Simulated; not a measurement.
A 20-atom cell of LaGaO3 (Pnma) from a materials database at its r2SCAN geometry, run at 3 levels of theory. Calculated for a static, non-magnetic cell.

The PBE+SOC input:
```yaml
crystal:
  lattice:
    - [5.5009766747, 0.0, 0.0]
    - [0.0, 7.7822022234, 0.0]
    - [0.0, 0.0, 5.5223434316]
  atoms:
    - { symbol: La, position: [0.4796806809, 0.75, 0.4946581057] }
    - { symbol: La, position: [0.0203193191, 0.25, 0.9946581057] }
    - { symbol: La, position: [0.9796806809, 0.75, 0.0053418943] }
    - { symbol: La, position: [0.5203193191, 0.25, 0.5053418943] }
    - { symbol: Ga, position: [0.5, 0.5, 0.0] }
    - { symbol: Ga, position: [0.0, 0.5, 0.5] }
    - { symbol: Ga, position: [0.0, 0.0, 0.5] }
    - { symbol: Ga, position: [0.5, 0.0, 0.0] }
    - { symbol: O, position: [0.2738127905, 0.4629006021, 0.7267410331] }
    - { symbol: O, position: [0.2261872095, 0.5370993979, 0.2267410331] }
    - { symbol: O, position: [0.7738127905, 0.0370993979, 0.7732589669] }
    - { symbol: O, position: [0.7261872095, 0.9629006021, 0.2732589669] }
    - { symbol: O, position: [0.7261872095, 0.5370993979, 0.2732589669] }
    - { symbol: O, position: [0.7738127905, 0.4629006021, 0.7732589669] }
    - { symbol: O, position: [0.2261872095, 0.9629006021, 0.2267410331] }
    - { symbol: O, position: [0.2738127905, 0.0370993979, 0.7267410331] }
    - { symbol: O, position: [0.4913791745, 0.25, 0.0693201597] }
    - { symbol: O, position: [0.0086208255, 0.75, 0.5693201597] }
    - { symbol: O, position: [0.9913791745, 0.25, 0.4306798403] }
    - { symbol: O, position: [0.5086208255, 0.75, 0.9306798403] }
kpoints:
  mp_grid: { grid: [6, 4, 6] }
  band_path:
    path:
      - [0.0, 0.0, 0.0]
      - [0.5, 0.0, 0.0]
      - [0.5, 0.5, 0.0]
      - [0.0, 0.5, 0.0]
      - [0.0, 0.0, 0.5]
      - [0.5, 0.0, 0.5]
      - [0.5, 0.5, 0.5]
      - [0.0, 0.5, 0.5]
    npoints: 1
hamiltonian:
  xc: pbe
scf:
  occupations: { method: fixed }
  n_extra_bands: 18
magnetization:
  noncollinear: true
  spin_orbit: true
output:
  forces: true
  stress: true
  eigenvalues: true
```

Main results, then, where recorded, the levels near the gap in eV from the Fermi energy (columns number the bands from 0), one row a point of the path (Γ, X, S, Y, Z, U, R, T):
```
Crystal: 20 atoms, lattice volume = 236.410 Å³
Symmetry: 8 space group operations + 8 with time reversal
Magnetic group: BNS 62.442 (UNI 540)
```
```
Basis set: ecut = 420 eV, 4579 PW (Γ)
k-points: 48 of 144
SCF 1 converged in 10 iterations: F = -46986.457959 eV  dr2 = 1.56e-8
Free energy (F): -46986.457959 eV
Fermi energy:    11.173904 eV
--- Forces (eV/Å), atoms counted from 1 ---
  atom   1  La    -0.01576      0.00000    -0.01188
  atom   2  La      0.01576      0.00000    -0.01188
  atom   3  La    -0.01576      0.00000      0.01188
  atom   4  La      0.01576      0.00000      0.01188
  atom   5  Ga      0.00000      0.00000      0.00000
  atom   6  Ga      0.00000      0.00000      0.00000
  atom   7  Ga      0.00000      0.00000      0.00000
  atom   8  Ga      0.00000      0.00000      0.00000
  atom   9  O       0.04697    -0.10917    -0.04818
  atom  10  O     -0.04697      0.10917    -0.04818
  atom  11  O       0.04697      0.10917      0.04818
  atom  12  O     -0.04697    -0.10917      0.04818
  atom  13  O     -0.04697      0.10917      0.04818
  atom  14  O       0.04697    -0.10917      0.04818
  atom  15  O     -0.04697    -0.10917    -0.04818
  atom  16  O       0.04697      0.10917    -0.04818
  atom  17  O     -0.02666      0.00000      0.13463
  atom  18  O       0.02666      0.00000      0.13463
  atom  19  O     -0.02666      0.00000    -0.13463
  atom  20  O       0.02666      0.00000    -0.13463
--- Stress (GPa, compression-positive) ---
        4.850410       0.000000       0.000000
        0.000000       4.951383       0.000000
        0.000000       0.000000       4.985646
  P = ⅓ Tr σ = 4.9291 GPa (49.291 kbar)
```

The PBE+SOC gap is indirect, 3.67 eV (U to Γ), below the direct gap of 3.79 eV at Γ.

Q: Another run on the same cell gave
```
Basis set: ecut = 420 eV, 4579 PW (Γ)
k-points: 18 of 32
SCF 1 stopped early in 2 iterations: F = -46964.893878 eV  dr2 = 1.26e-3
SCF 2 stopped early in 8 iterations: F = -46983.885336 eV  dr2 = 3.49e-5
hybrid outer 1: dexx = +1.417e-1 eV, tail = 4.98e-4 eV
SCF 3 converged in 6 iterations: F = -46983.878924 eV  dr2 = 5.45e-10
hybrid outer 2: dexx = +1.018e-5 eV, tail = 1.39e-7 eV, Δε = 4.50e-3 eV, ΔF = 1.28e-2 eV/Å
SCF 4 converged in 2 iterations: F = -46983.878923 eV  dr2 = 1.15e-9
hybrid outer 3: dexx = +4.513e-9 eV, tail = 2.79e-9 eV, Δε = 6.85e-5 eV, ΔF = 2.69e-5 eV/Å
Free energy (F): -46983.878923 eV
Fermi energy:    10.095322 eV
--- Forces (eV/Å), atoms counted from 1 ---
  atom   1  La    -0.04808      0.00000    -0.03169
  atom   2  La      0.04808      0.00000    -0.03169
  atom   3  La    -0.04808      0.00000      0.03169
  atom   4  La      0.04808      0.00000      0.03169
  atom   5  Ga      0.00000      0.00000      0.00000
  atom   6  Ga      0.00000      0.00000      0.00000
  atom   7  Ga      0.00000      0.00000      0.00000
  atom   8  Ga      0.00000      0.00000      0.00000
  atom   9  O       0.02969    -0.07507    -0.02387
  atom  10  O     -0.02969      0.07507    -0.02387
  atom  11  O       0.02969      0.07507      0.02387
  atom  12  O     -0.02969    -0.07507      0.02387
  atom  13  O     -0.02969      0.07507      0.02387
  atom  14  O       0.02969    -0.07507      0.02387
  atom  15  O     -0.02969    -0.07507    -0.02387
  atom  16  O       0.02969      0.07507    -0.02387
  atom  17  O     -0.04665      0.00000      0.08678
  atom  18  O       0.04665      0.00000      0.08678
  atom  19  O     -0.04665      0.00000    -0.08678
  atom  20  O       0.04665      0.00000    -0.08678
--- Stress (GPa, compression-positive) ---
       -1.057536       0.000000       0.000000
        0.000000      -0.941729       0.000000
        0.000000       0.000000      -1.205823
  P = ⅓ Tr σ = -1.0684 GPa (-10.684 kbar)
```
```tsv
band_81	band_82	band_83	band_84	band_85	band_86
-0.165	-0.127	-0.088	5.419	5.958	6.491
-0.553	-0.168	-0.168	6.980	6.980	7.333
-0.333	-0.333	-0.333	7.218	7.218	7.218
-0.296	-0.114	-0.114	6.477	6.477	6.699
-0.474	-0.035	-0.035	6.862	6.862	7.330
-0.238	0.000	0.000	7.526	7.526	7.623
-0.339	-0.339	-0.339	7.469	7.469	7.469
-0.184	-0.066	-0.066	7.015	7.015	7.265
```
Which level of theory and mesh gave it?

A: It is HSE06, judged by the exchange loop and the size of the gap (a near hybrid could fit too), on 4×2×4; the blocks that differ from the first input, but for the band path:
```yaml
kpoints:
  mp_grid: { grid: [4, 2, 4] }
hamiltonian:
  xc: hse06
scf:
  occupations: { method: fixed }
  n_extra_bands: 9
```
(magnetization left out)
With HSE06 the valence top lies at U and the conduction bottom at Γ, 5.42 eV higher; the smallest vertical gap, at Γ, is 5.51 eV. With the atoms held, the mean pressure is -1.1 GPa (compression positive). (The program warns that its thresholds are loose for a hybrid's stress.)

Q: In the first input these blocks are replaced (the band path and keys that only write files left aside):
```yaml
kpoints:
  mp_grid: { grid: [4, 2, 4] }
hamiltonian:
  xc: pbe0
scf:
  occupations: { method: fixed }
  n_extra_bands: 9
```
(magnetization left out)
What comes out?

A:
```
Basis set: ecut = 420 eV, 4579 PW (Γ)
k-points: 18 of 32
SCF 1 stopped early in 2 iterations: F = -46964.888414 eV  dr2 = 1.25e-3
Exchange kernel: α = 0.2500, full range, Wigner–Seitz truncation, v(0) = 13038.2191 eV·Å³, q-mesh 4×2×4
SCF 2 stopped early in 8 iterations: F = -46980.779129 eV  dr2 = 4.48e-5
hybrid outer 1: dexx = +1.863e-1 eV, tail = 5.13e-4 eV
SCF 3 converged in 6 iterations: F = -46980.773428 eV  dr2 = 1.46e-9
hybrid outer 2: dexx = +1.247e-5 eV, tail = 1.81e-7 eV, Δε = 3.79e-3 eV, ΔF = 1.38e-2 eV/Å
SCF 4 converged in 2 iterations: F = -46980.773428 eV  dr2 = 1.74e-9
hybrid outer 3: dexx = +7.269e-9 eV, tail = 3.97e-9 eV, Δε = 6.45e-5 eV, ΔF = 8.53e-5 eV/Å
Free energy (F): -46980.773428 eV
Fermi energy:    9.705634 eV
--- Forces (eV/Å), atoms counted from 1 ---
  atom   1  La    -0.04398      0.00000    -0.02704
  atom   2  La      0.04398      0.00000    -0.02704
  atom   3  La    -0.04398      0.00000      0.02704
  atom   4  La      0.04398      0.00000      0.02704
  atom   5  Ga      0.00000      0.00000      0.00000
  atom   6  Ga      0.00000      0.00000      0.00000
  atom   7  Ga      0.00000      0.00000      0.00000
  atom   8  Ga      0.00000      0.00000      0.00000
  atom   9  O       0.02685    -0.06650    -0.02190
  atom  10  O     -0.02685      0.06650    -0.02190
  atom  11  O       0.02685      0.06650      0.02190
  atom  12  O     -0.02685    -0.06650      0.02190
  atom  13  O     -0.02685      0.06650      0.02190
  atom  14  O       0.02685    -0.06650      0.02190
  atom  15  O     -0.02685    -0.06650    -0.02190
  atom  16  O       0.02685      0.06650    -0.02190
  atom  17  O     -0.04175      0.00000      0.07686
  atom  18  O       0.04175      0.00000      0.07686
  atom  19  O     -0.04175      0.00000    -0.07686
  atom  20  O       0.04175      0.00000    -0.07686
--- Stress (GPa, compression-positive) ---
       -1.026493       0.000000       0.000000
        0.000000      -0.915975       0.000000
        0.000000       0.000000      -1.146054
  P = ⅓ Tr σ = -1.0295 GPa (-10.295 kbar)
```
```tsv
band_81	band_82	band_83	band_84	band_85	band_86
-0.160	-0.123	-0.081	6.156	6.711	7.252
-0.553	-0.166	-0.166	7.750	7.750	8.109
-0.334	-0.334	-0.334	7.994	7.994	7.994
-0.293	-0.110	-0.110	7.230	7.230	7.459
-0.476	-0.034	-0.034	7.629	7.629	8.106
-0.233	0.000	0.000	8.306	8.306	8.421
-0.340	-0.340	-0.340	8.257	8.257	8.257
-0.184	-0.065	-0.065	7.784	7.784	8.044
```
With PBE0 the valence top lies at U and the conduction bottom at Γ, 6.16 eV higher; the smallest vertical gap, at Γ, is 6.24 eV. With the atoms held, the mean pressure is -1.0 GPa (compression positive). The stress of a hybrid is loosely converged here.

The hybrids run on coarser meshes, which limits their stresses and small splittings of levels.

Totals of different functionals, or with and without spin-orbit coupling, can't be compared.

Only the levels marked +SOC include spin-orbit coupling.

The meshes of the hybrids are coarse, so their gaps aren't converged to the digits shown.

Timing: 6 timed runs behind this (inputs of 20 atoms) took 17 s to 3.4 min of wall time each (median 34 s), on one NVIDIA H100 GPU, with 2 threads of AMD EPYC 7R13 (Zen 3). Of these: PBE relaxation, 17 s; PBE band structure, 18 s; r2SCAN relaxation, 39 s; HSE06 single point, 3.1 min; PBE0 single point, 3.4 min. The times give a sense of scale, and aren't a controlled comparison. The hosts were shared, and the program was a development build.
